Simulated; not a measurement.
# BaAg2GeSe4 (I222): reference runs

How does BaAg2GeSe4 come out in PBE? The cell is run as given and disturbed.

Program: an electronic-structure code. These are calculated values, not measurements. Logs are shortened: lines on timing, memory, paths and dates and some standing lists are left out, and cuts for length are marked.

## (1) Starting point

The structure is orthorhombic, space group I222 (No. 23). The conventional cell has a = 7.058 Å, b = 7.263 Å, c = 8.253 Å, α = 90.00°, β = 90.00°, γ = 90.00°. Ba (site symmetry 222) has 8 Se at 3.39 to 3.41 Å as nearest neighbours. Ag (site symmetry 2) is surrounded by 4 Se at 2.60 to 2.84 Å. Se (site symmetry 1) is surrounded by 1 Ge at 2.35 Å and 1 Ag at 2.60 Å. Around Ge (site symmetry 222) lie 4 Se at 2.35 Å.

## (2) Single point, PBE

input.yaml

```yaml
crystal:
  lattice:
    - [-3.529, 3.6315, 4.1265]
    - [3.529, -3.6315, 4.1265]
    - [3.529, 3.6315, -4.1265]
  atoms:
    - { symbol: Ba, position: [0.0, 0.0, 0.0] }
    - { symbol: Ag, position: [0.2908, 0.7908, 0.5] }
    - { symbol: Ag, position: [0.7092, 0.2092, 0.5] }
    - { symbol: Se, position: [0.53075, 0.14675, 0.998] }
    - { symbol: Se, position: [0.14875, 0.53275, 0.002] }
    - { symbol: Se, position: [0.46925, 0.46725, 0.616] }
    - { symbol: Se, position: [0.85125, 0.85325, 0.384] }
    - { symbol: Ge, position: [0.5, 0.5, 0.0] }
hamiltonian:
  xc: pbe
  pseudopotentials: { kind: paw }
kpoints:
  mp_grid: { grid: [5, 5, 5] }
scf:
  occupations: { method: fermi_dirac, width: 0.05 }
output:
  forces: true
  stress: true
  eigenvalues: true
  write_density: true
  write_potential: true
  elf: true
  volumetric_format: npy
```

Potentials or basis: built-in PAW.

Run with:

```bash
> dft run input.yaml --threads 4 --pin off --max-ram 11264MiB --backend cpu --events-out ev --progress --plain --runs-dir out
```

The program printed:

```text
Warning: RAYON_NUM_THREADS=4 ignored (pool sized by the plan → 4); use --threads N
Engine: dft, aarch64-unknown-linux-gnu
Pseudopotentials: kind: paw
Pseudopotential: Ba, paw, valence charge 10, recommended cutoff 420 eV (normal), Ba.paw
Pseudopotential: Ag, paw, valence charge 19, recommended cutoff 420 eV (normal), Ag.paw
Pseudopotential: Se, paw, valence charge 16, recommended cutoff 420 eV (normal), Se.paw
Pseudopotential: Ge, paw, valence charge 14, recommended cutoff 420 eV (normal), Ge.paw
Functional definition: PBE
  parameter kappa = 0.804
  parameter beta = 0.06672455060314922
  exchange = pbe_x(kappa = kappa, mu = beta*pi^2/3)
  correlation = pbe_c(beta = beta)
Crystal: 8 atoms, lattice volume = 211.534 Å³
Basis set: ecut = 420 eV, 4111 PW (Γ), exchange–correlation on 90×90×90 points (8 copies of the dense FFT grid, shifted against one another)
Bands: 76, of which v1, the nominal top of the filled ones, is band 63 counted from 1 (62 counted from 0)
Symmetry: 4 space group operations
Space group: I222 (ITA 23), of the structure as read, at distance tolerance 6.0e-5 Å
k-points: 27 of 125 (time reversal used)
Non-local potential: Ba, projectors of the file, l = 0: 3, l = 1: 2, l = 2: 2, l = 3: 2
Non-local potential: Ag, projectors of the file, l = 0: 3, l = 1: 2, l = 2: 2, l = 3: 1
Non-local potential: Se, projectors of the file, l = 0: 2, l = 1: 2, l = 2: 3, l = 3: 1
Non-local potential: Ge, projectors of the file, l = 0: 2, l = 1: 2, l = 2: 3, l = 3: 1
PAW form: soft (Blöchl's): semilocal exchange-correlation on the pseudo side does not see the compensation charge
PAW one-centre angular grid: Ba, 194 points (default); XC on 64 Gauss nodes
[... 22 lines left out ...]
Entropy (-TS):   -0.001019 eV (-0.127 meV/atom)
Fermi energy:    9.372828 eV
--- Per-component energies (eV) ---
  E_band       = -2435.393357
  E_kinetic    = 1811.795430
  E_local      = -19929.413598  (includes V_loc(G=0)·N_el)
  E_nonlocal   = -1742.991927
  E_hartree    = 9395.105978
  E_xc         = -1030.445230
  E_vxc        = -1062.931745  (∫ρ·V_xc dr)
  E_paw        = -22699.008953  (= ΣΔE_a)
  E_vpaw       = -302.059868  (= ΣTr[D̂ρ^β])
  E_aug_tail   = -0.001414  (compensation charges beyond the density's cutoff)
  E_ewald      = -13112.698063
  E_smearing   = -0.001019  (= −TS)
  E_closure    = 0.000000  (closes the sum)
  Σ components = -47307.658796   (vs F -47307.658796, Δ=0.00e0)
--- Forces (eV/Å), atoms counted from 1 ---
  atom   1  Ba     0.00000000     0.00000000    -0.00000000
  atom   2  Ag     0.00000000     0.00000000     0.05934150
  atom   3  Ag     0.00000000     0.00000000    -0.05934150
  atom   4  Se    -0.16718368     0.23229916    -0.23485907
  atom   5  Se     0.16718368    -0.23229916    -0.23485907
  atom   6  Se    -0.16718368    -0.23229916     0.23485907
  atom   7  Se     0.16718368     0.23229916     0.23485907
  atom   8  Ge     0.00000000     0.00000000    -0.00000000
  max |Σ_I F_I| component: 1.73e-16 eV/Å
--- Stress (GPa, compression-positive) ---
        2.262278       0.000000      -0.000000
        0.000000       2.261536       0.000000
       -0.000000       0.000000       2.196768
  P = ⅓ Tr σ = 2.2402 GPa (22.402 kbar)
--- Band table (eV; the first three rows and the last of 27) ---
  k-point 0: bands = ["-82.2553", "-82.2552", "-45.7934", "-45.7932", "-45.7565", "-45.7523", "-45.7342", "-45.7341", "-38.6107", "-38.6105", "-38.6103", "-38.6103", "-38.5872", "-38.5869", "-38.5868", "-38.5867", "-38.5310", "-38.5309", "-38.5307", "-38.5307", "-38.4411", "-38.4410", "-38.4410", "-38.4410", "-38.4373", "-38.4372", "-38.4371", "-38.4370", "-18.7019", "-16.4021", "-16.3993", "-16.3887", "-16.3679", "-16.3512", "-5.2499", "-4.1469", "-4.0445", "-4.0308", "-3.7121", "-3.6753", "-3.5533", "0.7255", "3.7016", "3.9332", "4.1175", "4.1219", "4.3518", "5.0218", "5.0771", "5.1443", "5.1889", "5.2040", "5.2301", "5.3705", "6.0199", "6.3893", "6.8011", "6.9136", "6.9931", "7.4944", "7.7082", "7.7398", "8.0631", "9.4351", "11.5999", "11.7972", "12.8318", "12.8375", "12.9534", "13.0101", "13.4353", "13.7291", "13.8686", "14.0088", "14.7162", "14.9198"]
  k-point 1: bands = ["-82.2553", "-82.2552", "-45.7934", "-45.7933", "-45.7565", "-45.7523", "-45.7342", "-45.7341", "-38.6107", "-38.6105", "-38.6103", "-38.6103", "-38.5871", "-38.5869", "-38.5869", "-38.5867", "-38.5309", "-38.5309", "-38.5307", "-38.5307", "-38.4411", "-38.4410", "-38.4410", "-38.4410", "-38.4373", "-38.4372", "-38.4371", "-38.4370", "-18.7017", "-16.4021", "-16.3993", "-16.3887", "-16.3679", "-16.3512", "-5.2081", "-4.2832", "-4.0602", "-4.0459", "-3.7238", "-3.7186", "-3.3893", "0.7794", "3.6530", "3.8910", "4.1203", "4.2128", "4.7861", "4.9177", "4.9885", "5.1029", "5.1701", "5.2701", "5.3636", "5.5290", "5.9602", "6.2198", "6.5576", "6.7493", "6.9058", "7.1576", "7.5804", "7.8544", "8.1504", "10.4013", "11.1312", "11.5587", "12.2623", "12.7345", "12.7649", "13.1994", "13.4030", "13.6648", "14.1720", "14.2686", "14.5117", "14.9755"]
  k-point 2: bands = ["-82.2553", "-82.2552", "-45.7934", "-45.7933", "-45.7565", "-45.7523", "-45.7342", "-45.7341", "-38.6107", "-38.6104", "-38.6104", "-38.6103", "-38.5871", "-38.5870", "-38.5869", "-38.5867", "-38.5309", "-38.5309", "-38.5307", "-38.5307", "-38.4411", "-38.4410", "-38.4410", "-38.4410", "-38.4373", "-38.4372", "-38.4371", "-38.4370", "-18.7014", "-16.4020", "-16.3993", "-16.3886", "-16.3679", "-16.3512", "-5.0688", "-4.4547", "-4.3524", "-4.0659", "-3.7585", "-3.4250", "-3.3119", "0.8832", "3.4721", "3.9961", "4.2537", "4.4183", "4.6769", "4.8145", "4.9311", "5.0499", "5.1555", "5.3289", "5.3601", "5.6848", "5.9199", "6.5037", "6.5606", "6.6044", "7.0150", "7.2589", "7.2880", "7.3914", "8.3418", "10.5808", "11.0863", "11.6372", "12.0004", "12.2700", "12.4710", "13.0296", "13.2109", "13.4279", "13.5759", "13.7948", "15.1573", "15.2485"]
  k-point 26: bands = ["-82.2553", "-82.2552", "-45.7933", "-45.7933", "-45.7565", "-45.7523", "-45.7342", "-45.7341", "-38.6108", "-38.6104", "-38.6103", "-38.6103", "-38.5871", "-38.5869", "-38.5869", "-38.5868", "-38.5309", "-38.5309", "-38.5307", "-38.5307", "-38.4411", "-38.4410", "-38.4410", "-38.4410", "-38.4372", "-38.4372", "-38.4371", "-38.4371", "-18.7010", "-16.4020", "-16.3993", "-16.3886", "-16.3679", "-16.3512", "-4.9396", "-4.6448", "-4.4457", "-4.3571", "-3.3824", "-3.3803", "-3.2048", "0.7490", "3.9202", "4.0613", "4.3141", "4.6141", "4.8191", "4.9244", "5.0336", "5.0817", "5.2135", "5.2485", "5.3306", "5.3496", "5.7365", "5.8926", "6.1150", "6.4621", "6.6870", "6.6897", "7.7459", "7.7882", "9.0551", "10.0687", "11.4878", "11.7967", "11.8366", "12.0185", "12.8298", "12.9135", "13.6641", "13.7213", "13.8914", "14.0620", "14.6678", "15.0708"]
```

rho_z.tsv:

```text
# z_ang	rho[e/angstrom^3]
# format = dft-planar-average/11
# lattice	-3.529000000	3.631500000	4.126500000
# lattice	3.529000000	-3.631500000	4.126500000
# lattice	3.529000000	3.631500000	-4.126500000
# sites	8
# site	56	0.000000000	0.000000000	0.000000000
# site	47	3.529000000	0.000000000	2.399972400
# site	47	-0.000000000	3.631500000	1.726527600
# site	34	2.166806000	5.018733000	-1.322543250
# site	34	1.362194000	-1.387233000	2.803956750
# site	34	2.166806000	2.244267000	1.322543250
# site	34	1.362194000	1.387233000	5.449043250
# site	32	0.000000000	0.000000000	4.126500000
0.000000	1.508412e0
0.145160	1.376839e0
0.290320	1.069732e0
0.435480	7.527377e-1
0.580640	5.218619e-1
0.725800	3.796224e-1
[... 37 lines left out ...]
6.241880	1.069732e0
6.387040	1.376839e0
```

Wall time 17 s (4 threads of Arm Neoverse V1, shared host); peak memory 0.85 GiB.

Results:

- Free energy: -47307.6588 eV
- Pressure: 2.2 GPa
- Largest force: 0.370 eV/Å
- Band gap on the k mesh: 0.17 eV, indirect (least direct gap 0.77 eV)

Forces in eV/Å, atoms in the order of the input:
```
Ba   0.000  0.000  0.000
Ag   0.000  0.000  0.059
Ag   0.000  0.000 -0.059
Se  -0.167  0.232 -0.235
Se   0.167 -0.232 -0.235
Se  -0.167 -0.232  0.235
Se   0.167  0.232  0.235
Ge   0.000  0.000  0.000
```

Caveat: odd divisions of the mesh miss points on the zone boundary, where band edges often lie, so the gap on the mesh can be too wide; spin-orbit coupling is left out, which moves the levels of the heavy elements.

## (3) Single point, PBE (atoms moved at random, drawn with an rms of 0.05 Å)

input.yaml

```yaml
crystal:
  lattice:
    - [-3.529, 3.6315, 4.1265]
    - [3.529, -3.6315, 4.1265]
    - [3.529, 3.6315, -4.1265]
  atoms:
    - { symbol: Ba, position: [0.002993, -0.001889, -0.003371] }
    - { symbol: Ag, position: [0.284556, 0.781595, 0.499164] }
    - { symbol: Ag, position: [0.716128, 0.209672, 0.502591] }
    - { symbol: Se, position: [0.539564, 0.154571, 1.007736] }
    - { symbol: Se, position: [0.138701, 0.519432, -0.00609] }
    - { symbol: Se, position: [0.467059, 0.459027, 0.61403] }
    - { symbol: Se, position: [0.856421, 0.855117, 0.384305] }
    - { symbol: Ge, position: [0.493648, 0.50634, 0.010601] }
hamiltonian:
  xc: pbe
  pseudopotentials: { kind: paw }
kpoints:
  mp_grid: { grid: [5, 5, 5] }
scf:
  occupations: { method: fermi_dirac, width: 0.05 }
output:
  forces: true
  stress: true
  eigenvalues: true
```

Potentials or basis: built-in PAW.

Run with:

```bash
> dft run input.yaml --threads 4 --pin off --max-ram 11264MiB --backend cpu --events-out ev --progress --plain --runs-dir out
```

Run time: 30 s. Hardware: 4 threads of Arm Neoverse V1, shared host; peak memory 1.1 GiB.

Results (log left out):

- Free energy: -47307.6013 eV
- Pressure: 2.1 GPa
- Largest force: 0.972 eV/Å
- Band gap on the k mesh: 0.11 eV, indirect (least direct gap 0.76 eV)

Forces on the atoms (eV/Å):
```
Ba  -0.016  0.025 -0.128
Ag   0.088  0.142  0.057
Ag   0.037 -0.156 -0.071
Se  -0.275  0.053 -0.259
Se   0.645 -0.355 -0.314
Se   0.171 -0.050  0.070
Se   0.152  0.149  0.131
Ge  -0.802  0.191  0.514
```

Stress tensor (GPa, compression positive):
```
 2.12 -0.53 -0.01
-0.53  2.03  0.37
-0.01  0.37  2.16
```

Levels at points of the mesh, in eV from the valence-band top:
| k point | band 59 | band 60 | band 61 | band 62 | band 63 | band 64 | band 65 | band 66 | band 67 | band 68 |
| --- | --- | --- | --- | --- | --- | --- | --- | --- | --- | --- |
| (0.00, 0.00, 0.00) | -2.22 | -1.74 | -1.55 | -1.46 | -1.16 | 0.11 | 2.30 | 2.54 | 3.51 | 3.57 |

Caveat: odd divisions of the mesh miss points on the zone boundary, where band edges often lie, so the gap on the mesh can be too wide; spin-orbit coupling is left out, which moves the levels of the heavy elements. A k mesh can miss the band edges.
